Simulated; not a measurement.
An 18-atom cell of SO₆I₂ (C2/c) from a materials database, relaxed with r2SCAN+rVV10. Space group C2/c (No. 15), monoclinic; a = 15.199 Å, b = 4.680 Å, c = 9.828 Å, β = 125.2° in the conventional setting, 15.87 Å³ an atom. S has 4 O at 1.48–1.49 Å; I has 4 O at 1.97–2.41 Å; O has 1 S at 1.48 Å and 1 I at 2.41 Å; O has 1 S at 1.49 Å and 1 I at 2.37 Å; O has 2 I at 1.97–1.99 Å.

```
CELL_PARAMETERS angstrom
7.59954 -2.33987 -0.01781
7.59954 2.33987 -0.01781
-5.64292 0.00000 8.04602
ATOMIC_POSITIONS crystal
S 0.18538 0.81462 0.25000
S 0.81462 0.18538 0.75000
I 0.54666 0.12631 0.24691
I 0.87369 0.45334 0.25309
I 0.45334 0.87369 0.75309
I 0.12631 0.54666 0.74691
O 0.34029 0.61690 0.35290
O 0.38310 0.65971 0.14710
O 0.65971 0.38310 0.64710
O 0.61690 0.34029 0.85290
O 0.90801 0.90261 0.13130
O 0.09739 0.09199 0.36870
O 0.72578 0.70587 0.64165
O 0.29413 0.27422 0.85835
O 0.27422 0.29413 0.35835
O 0.70587 0.72578 0.14165
O 0.90261 0.90801 0.63130
O 0.09199 0.09739 0.86870
```

4 runs of the program on this cell differ in the functional (and in the settings that go with it). Levels are in eV from each run's valence top; v1 is the last filled band, c1 the first empty one.

Run A, mean stress +5.3 GPa (compression positive):
```
point     v4     v3     v2     v1    c1    c2
    Γ  -0.52  -0.51  -0.34  -0.17  1.90  2.01
    C  -0.71  -0.50  -0.39  -0.28  2.52  2.62
   Y₂  -0.67  -0.49  -0.23   0.00  2.53  2.72
```

Run B, mean stress -1.1 GPa (compression positive):
```
point     v4     v3     v2     v1    c1    c2
    Γ  -0.55  -0.44  -0.35  -0.15  3.82  3.99
    C  -0.72  -0.48  -0.35  -0.21  4.50  4.63
   Y₂  -0.75  -0.53  -0.25   0.00  4.53  4.72
```

Run C, mean stress -0.9 GPa (compression positive):
```
point     v4     v3     v2     v1    c1    c2
    Γ  -0.54  -0.45  -0.35  -0.15  3.09  3.25
    C  -0.71  -0.47  -0.35  -0.22  3.76  3.88
   Y₂  -0.74  -0.52  -0.25   0.00  3.77  3.96
```

Run D, mean stress +1.0 GPa (compression positive):
```
point     v4     v3     v2     v1    c1    c2
    Γ  -0.53  -0.48  -0.34  -0.15  2.23  2.33
    C  -0.71  -0.49  -0.37  -0.25  2.86  2.97
   Y₂  -0.69  -0.49  -0.23   0.00  2.85  3.08
```

Question: Match the runs to PBE, r2SCAN, HSE06, PBE0.

Answer: A is PBE, B is PBE0, C is HSE06, D is r2SCAN. In order of the gap: PBE 1.90, r2SCAN 2.23, HSE06 3.09, PBE0 3.82 eV.

No spin polarisation and no zero-point or thermal motion.

Spin-orbit coupling is left out, which matters wherever the heavy atoms make up the band edges.

The stress of a hybrid is loosely converged in these runs.

The meshes of the hybrids are coarse, so their gaps aren't converged to the digits shown.

Run times: 6 timed runs behind this (inputs of 18 atoms) took 7 to 85 s of wall time each (median 49 s), on one NVIDIA H100 GPU, with 4 threads of AMD EPYC 7R13 (Zen 3). Among them: PBE band structure, 7 s; r2SCAN single point, 8.4 s; r2SCAN+rVV10 relaxation, 54 s; PBE0 single point, 61 s; HSE06 single point, 85 s. The times give a sense of scale, and aren't a controlled comparison. The hosts were shared, so the times are rough. The program was a development build.
